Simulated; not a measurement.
**Settings compared: CeCrGe3**

input.yaml:

```yaml
crystal:
  lattice:
    - [6.113326, 0.0, 0.0]
    - [-3.056663, 5.2943, 0.0]
    - [0.0, 0.0, 5.688077]
  atoms:
    - { symbol: Ce, position: [0.3333, 0.6667, 0.75] }
    - { symbol: Ce, position: [0.6666, 0.3333, 0.25] }
    - { symbol: Cr, position: [0.0, 0.0, 0.0] }
    - { symbol: Cr, position: [0.0, 0.0, 0.5] }
    - { symbol: Ge, position: [0.19308, 0.3862, 0.25] }
    - { symbol: Ge, position: [0.80688, 0.19308, 0.75] }
    - { symbol: Ge, position: [0.6138, 0.80688, 0.25] }
    - { symbol: Ge, position: [0.80692, 0.6138, 0.75] }
    - { symbol: Ge, position: [0.19312, 0.80692, 0.25] }
    - { symbol: Ge, position: [0.3862, 0.19312, 0.75] }
  symmetry: { tolerance: 0.0003 }
kpoints:
  mp_grid: { grid: [4, 4, 3], shift: [0, 0, 0] }
magnetization:
  spin_polarized: false
scf:
  occupations: { method: gaussian, width: 0.017 }
hamiltonian:
  pseudopotentials: { kind: paw }
  xc: r2scan
  hubbard:
    projectors: all-electron-ortho-atomic
    sites:
      - { species: Ce, l: f, u: 8.22, j: 0.69 }
      - { species: Cr, l: d, u: 5.78, j: 0.79 }
basis:
  ecutwfc: 500
output:
  forces: true
  stress: true
  eigenvalues: true
```

Launch command:

```bash
dft run input.yaml --threads 1 --pin off --max-ram 2560MiB --backend cpu --events-out ev --progress --plain --runs-dir out
```

Origin of the cell: a database entry, scaled a little.

Output of this run (shortened):

```
SCF iter   1: F=—  HF=-45758.054023 eV  Δρ=1.57e-1  dr2=3.34e1  dr2_τ=2.16e-1  defer=1
SCF iter   2: F=—  HF=-45749.954509 eV  Δρ=1.43e-1  dr2=5.38e1  dr2_τ=1.43e0  defer=61
SCF iter   3: F=—  HF=-45750.089536 eV  Δρ=1.56e-1  dr2=7.04e1  dr2_τ=1.96e0  defer=45
SCF iter   4: F=—  HF=-45746.966559 eV  Δρ=4.17e-2  dr2=2.71e0  dr2_τ=1.82e-1  defer=57
SCF iter   5: F=—  HF=-45754.193758 eV  Δρ=4.02e-1  dr2=4.34e2  dr2_τ=1.83e0  defer=36  recentre
[… 34 lines left out …]
SCF iter  40: F=—  HF=-45748.058369 eV  Δρ=3.75e-4  dr2=3.69e-4  dr2_τ=2.33e-6  defer=47  recentre
SCF iter  41: F=—  HF=-45748.058420 eV  Δρ=5.33e-5  dr2=6.18e-6  dr2_τ=2.54e-8  defer=47
SCF iter  42: F=—  HF=-45748.058421 eV  Δρ=1.12e-5  dr2=2.48e-7  dr2_τ=8.62e-9  defer=47
SCF iter  43: F=—  HF=-45748.058421 eV  Δρ=6.53e-6  dr2=1.79e-7  dr2_τ=1.92e-9  defer=47
SCF iter  44: F=-45748.058421 eV  HF=-45748.058421 eV  Δρ=1.76e-6  dr2=6.43e-9  dr2_τ=1.58e-10
SCF 2 converged in 3 iterations: F = -45748.058421 eV  dr2 = 3.67e-8
SCF converged after 47 iterations (44 of them on 82 bands)
Free energy (F): -45748.058421 eV
Harris-Foulkes:  -45748.058421 eV  (|F-HF|=3.26e-8)
Internal energy: -45748.053859 eV  (E = F + TS)
E sigma→0 (E₀):  -45748.056140 eV
Entropy (-TS):   -0.004562 eV (-0.456 meV/atom)
Fermi energy:    14.438213 eV
--- Per-component energies (eV) ---
  E_band       = -976.395249
  E_kinetic    = 2139.790665
  E_local      = -17254.413076  (includes V_loc(G=0)·N_el)
  E_nonlocal   = 2538.250614
  E_hartree    = 7628.452209
  E_xc         = -1149.685938
  E_vxc        = -1392.540933  (∫ρ·V_xc dr)
  E_hubbard    = 12.462742  (on-site DFT+U / exact-exchange correction)
  E_vhub       = -6.583881  (the Hubbard potential's part of the band-sum identity)
  E_paw        = -25581.950521  (= ΣΔE_a)
  E_vpaw       = -2336.940022  (= ΣTr[D̂ρ^β])
  E_aug_tail   = 0.000505  (compensation charges beyond the density's cutoff)
  E_vtau       = 79.124632  (kinetic-family band-sum trace: ∫τ·v_τ [+ j·A + Jᵃ·Aᵃ] dr)
  E_ewald      = -14074.066564
  E_core_change = -6.894496  (= ΣΔE_core)
  E_smearing   = -0.004562  (= −TS)
  Σ components = -45748.058421   (vs F -45748.058421, Δ=0.00e0)
--- DFT+U+J on-site energies (Liechtenstein; fll double counting; per corrected site; eV) ---
[… 11 lines left out …]
  atom   7  Ge    -0.610023    -0.352197    -0.000000
  atom   8  Ge     0.000000    -0.704394    -0.000000
  atom   9  Ge     0.610023    -0.352197    -0.000000
  atom  10  Ge     0.610023     0.352197     0.000000
  max |Σ_I F_I| component: 5.55e-16 eV/Å
--- Stress (GPa, compression-positive) ---
        1.391942       0.000000       0.000000
       -0.000000       1.391942       0.000000
        0.000000       0.000000       6.702994
  P = ⅓ Tr σ = 3.1623 GPa (31.623 kbar)
Occupation matrices written to <dir>
```

The same input was run again with these changes:

1. `scf.algorithm` default → direct_min
2. `magnetization` { spin_polarized: false } → default; `crystal.atoms[0].spin` default → 2.0; `scf.max_iter` default → 75; typed moments: Ce1 2

```tsv
run	end	SCF iterations	P (GPa)	max force component (eV/Å)	moment (μB)	ΔE(σ→0) (meV/atom)
base	converged	47	3.16	0.704	–	0
1	converged	18	2.84	1.143	–	8.75
2	input refused	0	–	–	–	–
```

Energies are compared only where functional, datasets, charge and starting cell are the same.

Caveats of the base run: no spin polarisation, so a magnetic state may lie lower; no spin-orbit coupling, though heavy elements are present; the k mesh is coarse if the cell is a metal.

The base run took 90 s of wall time on 1 CPU thread(s) of a shared host, from the program's own first density.
